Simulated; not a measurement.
**CaZn$_{2}$P$_{2}$: the gap from level to level**

A database entry relaxed whole under r2SCAN at zero pressure (P-3m1, No. 164):

```
CELL_PARAMETERS angstrom
4.01493 0.00000 0.00000
-2.00746 3.47703 0.00000
0.00000 0.00000 6.81145
ATOMIC_POSITIONS crystal
Ca 0.00000 0.00000 0.00000
Zn 0.33333 0.66667 0.63295
Zn 0.66667 0.33333 0.36705
P 0.33333 0.66667 0.26341
P 0.66667 0.33333 0.73659
```

Its volume is 19.02 Å³ an atom, -1.5 % against the entry's 19.31, a cell as deposited in COD (1977).

Single points on this cell with plane-wave PAW DFT (r2SCAN 500 eV, hybrids 420 eV; fermi-dirac occupations of width 0.020 eV; no moments): r2SCAN on a 12×12×4 Γ-centred mesh; HSE06 on a 6×6×4 Γ-centred mesh; PBE0 on a 6×6×4 Γ-centred mesh.

How do gap, pressure and charges move from level to level?

The runs give:

```
 level  gap (eV), or kind  pressure (GPa)  Bader charge of Ca (e)  Bader charge of Zn (e)  Bader charge of P (e)
r2SCAN               1.12             0.0                   +1.45                   +0.64                  -1.37
 HSE06               1.52             1.2                   +1.46                   +0.67                  -1.40
  PBE0               2.17             1.0                   +1.46                   +0.67                  -1.40
```

Under r2SCAN the gap is 1.12 eV, over mesh and band path. HSE06 moves it by +0.40 eV and PBE0 by +1.06 eV; PBE0 keeps its exact exchange at long range, which widens the gap over HSE06's by 0.65 eV on their common mesh.

Caveats: the relaxation kept the start's symmetry; HSE06 is read on its mesh and at the zone's corners, PBE0 on its mesh alone; hybrid pressures are good to a few tenths of a GPa; pressure is positive in compression.

Time and hardware: 4 timed runs behind this (inputs of 5 atoms) needed 24 s to 3.5 min of wall time each, on 2 threads of Arm Neoverse V2. Launch command: `dft run input.yaml --threads 2 --pin off --max-ram 5632MiB --backend cpu --events-out ev --progress --plain --runs-dir out`. The hosts were shared, so the times are rough. The program was a development build.
